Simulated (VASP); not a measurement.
A run of VASP 6.6.1 is set up as follows.

Contents of INCAR:

```
  PREC = Accurate
  ENCUT = 520
  EDIFF = 1E-6
  ISMEAR = 0
  SIGMA = 0.05
  LREAL = False
  LASPH = True
  NELM = 100
  ALGO = Normal
  ISIF = 2
  LWAVE = False
  LCHARG = False
  GGA = PS
  NBANDS = 19
```

The input KPOINTS:

```
Automatic mesh
0
Gamma
  8 8 8
```

Contents of POSCAR:

```
CaF2
1.0
    0.0000000000      2.7312500000      2.8405000000
    2.7312500000      0.0000000000      2.8405000000
    2.7312500000      2.7312500000      0.0000000000
Ca F
1 2
Direct
    0.0000000000      0.0000000000      0.0000000000
    0.2500000000      0.2500000000      0.2500000000
    0.7500000000      0.7500000000      0.7500000000
```

Potentials or basis: VASP PAW PBE potentials, release 64 (Ca_sv, F).

Launch:

```bash
$ cat potpaw_PBE.64/Ca_sv/POTCAR potpaw_PBE.64/F/POTCAR > POTCAR
$ mpirun -np 1 vasp_std > vasp.out
```

**Question.** Predict the band gap on the k mesh.

**Answer.** 6.76 eV, indirect (least direct gap 7.00 eV).

**Question.** Estimate the pressure.

**Answer.** -4.5 GPa.

Stress tensor (GPa, compression positive):
```
-3.03  0.00  0.00
 0.00 -3.03  0.00
 0.00  0.00 -7.42
```

Caveat: the PAW data sets were made with another functional, which shifts forces and pressure a little. A k mesh can miss the band edges.

Run time: the PBEsol single point behind this (3 atoms in its input) took 28 s of wall time on one MPI rank of Intel Xeon Platinum 8488C (Sapphire Rapids). The host was shared with other jobs, which can slow a run.
